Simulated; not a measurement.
input.yaml

```yaml
crystal:
  lattice:
    - [3.613945619, 0.0, 0.0]
    - [-1.8069728095, 3.129768714, 0.0]
    - [0.0, 0.0, 11.390823808]
  atoms:
    - { symbol: Sn, position: [0.3333333333, 0.6666666667, 0.6443366817] }
    - { symbol: Sn, position: [0.6666666667, 0.3333333333, 0.1443366817] }
    - { symbol: S, position: [0.6666666667, 0.3333333333, 0.715420702] }
    - { symbol: S, position: [0.3333333333, 0.6666666667, 0.215420702] }
    - { symbol: S, position: [0.0, 0.0, 0.0152446163] }
    - { symbol: S, position: [0.0, 0.0, 0.5152446163] }
basis:
  ecutwfc: 420
kpoints:
  mp_grid: { grid: [9, 9, 4] }
hamiltonian:
  xc: pbe
scf:
  occupations: { method: gaussian, width: 0.02 }
output:
  forces: true
  stress: true
  eigenvalues: true
```

It can be run as
```bash
dft run input.yaml --threads 1 --pin off --backend cpu --events-out ev --progress --plain --runs-dir out  # memory cap (--max-ram) not shown
```

Computed with DFT PBE, scalar-relativistic, plane waves, PAW.

From the run's log, abridged (iterations and final results):

```
SCF iter   1: F=—  HF=-15653.479926 eV  |F-HF|=—  |Δ(HF+E_count)|=         —  Δρ=3.95e-3  dr2=2.09e-2  ethr=1.77e-3  ⟨swp⟩=8.8  Hψ=6147  notcnv=0
SCF iter   2: F=—  HF=-15653.472294 eV  |F-HF|=—  |Δ(HF+E_count)|=   7.63e-3  Δρ=1.75e-3  dr2=3.82e-3  ethr=4.02e-5  ⟨swp⟩=3.0  Hψ=2301  notcnv=0  defer=71
SCF iter   3: F=—  HF=-15653.471787 eV  |F-HF|=—  |Δ(HF+E_count)|=   5.07e-4  Δρ=4.60e-4  dr2=4.39e-4  ethr=7.35e-6  ⟨swp⟩=2.0  Hψ=1789  notcnv=0  defer=35
automatic band count: iteration 3 solves 31 bands in place of 32: the levels show a gap, and the empty bands left out lie too high to hold charge; the band table lists the bands solved (type scf.n_extra_bands for more)
SCF iter   4: F=—  HF=-15653.471765 eV  |F-HF|=—  |Δ(HF+E_count)|=   2.29e-5  Δρ=1.76e-4  dr2=3.68e-5  ethr=8.45e-7  ⟨swp⟩=2.0  Hψ=1452  notcnv=0  defer=35
SCF iter   5: F=—  HF=-15653.471805 eV  |F-HF|=—  |Δ(HF+E_count)|=   4.04e-5  Δρ=5.42e-5  dr2=6.12e-6  ethr=7.07e-8  ⟨swp⟩=2.5  Hψ=1718  notcnv=0  defer=35
SCF iter   6: F=—  HF=-15653.471809 eV  |F-HF|=—  |Δ(HF+E_count)|=   4.02e-6  Δρ=1.39e-5  dr2=6.83e-7  ethr=1.18e-8  ⟨swp⟩=2.4  Hψ=1686  notcnv=0  defer=35
SCF iter   7: F=-15653.471809 eV  HF=-15653.471809 eV  |F-HF|=1.08e-8  |Δ(HF+E_count)|=   3.21e-7  Δρ=2.96e-6  dr2=1.91e-8  ethr=1.92e-10  ⟨swp⟩=10.4  Hψ=5457  notcnv=0
SCF 1 converged in 7 iterations: F = -15653.471809 eV  dr2 = 1.91e-8
SCF converged after 7 iterations
Free energy (F): -15653.471809 eV
Harris-Foulkes:  -15653.471809 eV  (|F-HF|=1.08e-8)
Internal energy: -15653.471809 eV  (E = F + TS)
E sigma→0 (E₀):  -15653.471809 eV
Fermi energy:    8.252436 eV
--- Per-component energies (eV) ---
  E_band       = -228.692603
  E_kinetic    = 831.823820
  E_local      = -3648.482756  (includes V_loc(G=0)·N_el)
  E_nonlocal   = 57.128365
  E_hartree    = 1918.334306
  E_xc         = -1159.765699
  E_vxc        = -551.397982  (∫ρ·V_xc dr)
  E_paw        = -10690.274105  (= ΣΔE_a)
  E_vpaw       = -754.431222  (= ΣTr[D̂ρ^β])
  E_aug_tail   = 0.000006  (compensation charges beyond the density's cutoff)
  E_ewald      = -2962.235747
  E_smearing   =  0.000000  (= −TS)
--- Forces (eV/Å), atoms counted from 1 ---
  atom   1  Sn     0.00000000     0.00000000    -5.60024614
  atom   2  Sn     0.00000000     0.00000000    -5.60024614
  atom   3  S      0.00000000     0.00000000     7.05973392
  atom   4  S      0.00000000     0.00000000     7.05973392
  atom   5  S      0.00000000     0.00000000    -1.45937069
  atom   6  S      0.00000000     0.00000000    -1.45937069
--- Stress (GPa, compression-positive) ---
       36.765884       0.000000       0.000000
        0.000000      36.765884       0.000000
        0.000000       0.000000      19.703120
  P = ⅓ Tr σ = 31.0783 GPa (310.783 kbar)
--- Band table (eV; the first three rows and the last of 36) ---
  k-point 0: bands = ["-14.3123", "-14.3123", "-14.3122", "-14.3122", "-14.1964", "-14.1964", "-14.0684", "-14.0684", "-14.0684", "-14.0684", "-8.5736", "-8.5338", "-4.5012", "-4.3235", "2.5312", "3.4118", "4.5399", "4.5399", "4.5492", "4.5492", "5.9389", "7.0405", "7.0405", "7.0755", "7.0755", "7.1081", "9.1776", "9.2747", "11.3352", "11.6721", "11.7372"]
  k-point 1: bands = ["-14.3122", "-14.3122", "-14.3122", "-14.3122", "-14.1964", "-14.1964", "-14.0684", "-14.0684", "-14.0684", "-14.0684", "-8.5679", "-8.5398", "-4.4758", "-4.3502", "2.6367", "3.2479", "4.5413", "4.5413", "4.5479", "4.5479", "6.1382", "6.9518", "7.0456", "7.0456", "7.0703", "7.0703", "9.1953", "9.2629", "11.3917", "11.6291", "11.7598"]
  k-point 2: bands = ["-14.3122", "-14.3122", "-14.3122", "-14.3122", "-14.1964", "-14.1964", "-14.0684", "-14.0684", "-14.0684", "-14.0684", "-8.5540", "-8.5540", "-4.4137", "-4.4137", "2.9157", "2.9157", "4.5445", "4.5445", "4.5445", "4.5445", "6.5639", "6.5639", "7.0579", "7.0579", "7.0579", "7.0579", "9.2319", "9.2319", "11.5171", "11.5171", "11.8147"]
  k-point 35: bands = ["-14.4234", "-14.4234", "-14.2715", "-14.2715", "-14.0834", "-14.0834", "-14.0832", "-14.0832", "-14.0519", "-14.0519", "-5.8797", "-5.8797", "-3.8929", "-3.8929", "-1.8819", "-1.8819", "1.4720", "1.4720", "3.3689", "3.3689", "3.8963", "3.8963", "6.8331", "6.8331", "7.0377", "7.0377", "11.2507", "11.2507", "12.9348", "12.9348", "14.0482"]
```

The calculation finished and met its thresholds.

 The cell holds layers, and where no dispersion correction was added their binding is poorly described.

Time and hardware: the PBE single point behind this (6 atoms in its input) took 25 s of wall time on one thread (processor not recorded). The program was a development build.
